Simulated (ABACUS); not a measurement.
## TiS under changes of volume

One of the cells (14.870 Å³/atom); the others are scaled copies at fixed shape and fractional positions:

```xyz
2
Lattice="3.2672 0.0000 0.0000 -1.6336 2.8295 0.0000 0.0000 0.0000 3.2171" Properties=species:S:1:pos:R:3 pbc="T T T"
Ti    1.6336    0.9432    0.0000
S     0.0000    0.0000    1.6085
```

The cell comes from a database or a generator and needn't be the stable form of this composition.

```yaml
Program: ABACUS 3.10.1
Functional: PBE
Potentials_or_basis: PseudoDojo NC SR 0.4.1 PBE standard
Cutoff: 1361 eV
Density_cutoff: 5442 eV
Basis: DZP LCAO (the cutoffs set its grid)
k_mesh: 9 × 9 × 8
Occupations: fermi-dirac, width 0.05 eV
Spin: no spin polarisation
```

```csv
volume (Å³/atom),energy over the lowest point (meV/atom),pressure (GPa)
13.978,34.97,11.7
14.275,?,?
14.572,5.51,4.5
14.870,0.05,1.4
15.167,0.00,-1.3
15.465,4.71,-3.7
15.762,13.75,-5.9
```

**Question.** What does the run at 14.275 Å³/atom give?

**Answer.** Energy over the lowest point 16.90 meV/atom; pressure 7.9 GPa.

Worked out: A Birch-Murnaghan fit of order 3 (a polynomial in V^(-2/3)) to the other rows has its minimum at 15.02 Å³/atom with B0 = V·E''(V) = 138 GPa and B' = 4.5 at fixed shape and positions, which overstates the stiffness. It gives 16.91 meV/atom at 14.275 Å³/atom, against the run's 16.90, and -dE/dV = 7.9 GPa, against 7.9.

Energies are extrapolated to zero smearing.

Caveats: the atomic orbitals were generated for these runs and aren't a published set; the basis of atomic orbitals isn't converged, which shifts pressures, moduli and gaps.

Run times: 7 timed runs behind this (PBE equation of state; inputs of 2 atoms) took 4.6 to 5.4 s of wall time each (median 5 s), on 4 MPI ranks of Intel Xeon at 2.6 GHz (Ice Lake). Launch command: `OMP_NUM_THREADS=1 mpirun -np 4 abacus > log`. The hosts were shared, so the times are rough.
